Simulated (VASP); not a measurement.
Write the native input for VASP 6.6.1 that does the following.

```yaml
Task: single point
Functional: PBE
Potentials_or_basis: VASP PAW PBE potentials, release 64 (Na_pv, Sb)
Cutoff: 520 eV
k_mesh: 12 × 12 × 4
Occupations: gaussian, width 0.02 eV
Spin: no spin polarisation
Dipole_correction: no
Further_INCAR_settings: ALGO = Fast; EDIFF = 1e-06; NBANDS = 36
```

The structure of Na3Sb lies in POSCAR:

```
Na3Sb
1.0
    5.3690989495      0.0000000029      0.0000000000
   -2.6845494773      4.6497760842      0.0000000000
    0.0000000000      0.0000000000      9.5523266444
Na Sb
6 2
Direct
    0.3333333333      0.6666666667      0.9175274367
    0.6666666667      0.3333333333      0.4175274367
    0.0000000000      0.0000000000      0.2500000000
    0.0000000000      0.0000000000      0.7500000000
    0.3333333333      0.6666666667      0.5824725633
    0.6666666667      0.3333333333      0.0824725633
    0.6666666667      0.3333333333      0.7500000000
    0.3333333333      0.6666666667      0.2500000000
```

The cell comes from a database or a generator and needn't be the stable form of this composition.

One way to write it, as run:

INCAR

```
SYSTEM = Na3Sb
ALGO = Fast ; EDIFF = 1E-6
ENCUT = 520 ; GGA = PE
ISIF = 2 ; ISMEAR = 0
LASPH = .TRUE. ; LCHARG = .TRUE.
LELF = .TRUE. ; LREAL = .FALSE.
LVHAR = .TRUE. ; LWAVE = .FALSE.
NBANDS = 36 ; NELM = 100
PREC = Accurate ; SIGMA = 0.02
```

KPOINTS

```
k-points
0
G
  12 12 4
  0 0 0
```

Potentials or basis: VASP PAW PBE potentials, release 64 (Na_pv, Sb).

Command:

```bash
$ cat potpaw_PBE.64/Na_pv/POTCAR potpaw_PBE.64/Sb/POTCAR > POTCAR
$ mpirun -np 1 vasp_std > vasp.out
```

It gave:

```yaml
Pressure: 0.1 GPa
Band_gap_on_the_k_mesh: 0.39 eV, direct
```

Caveat: spin-orbit coupling is left out, which moves the levels of the heavy elements.

Run time: 5.3 min on 1 thread of AMD EPYC 9R45 (Zen 5), on a shared host, peak memory 0.52 GiB.
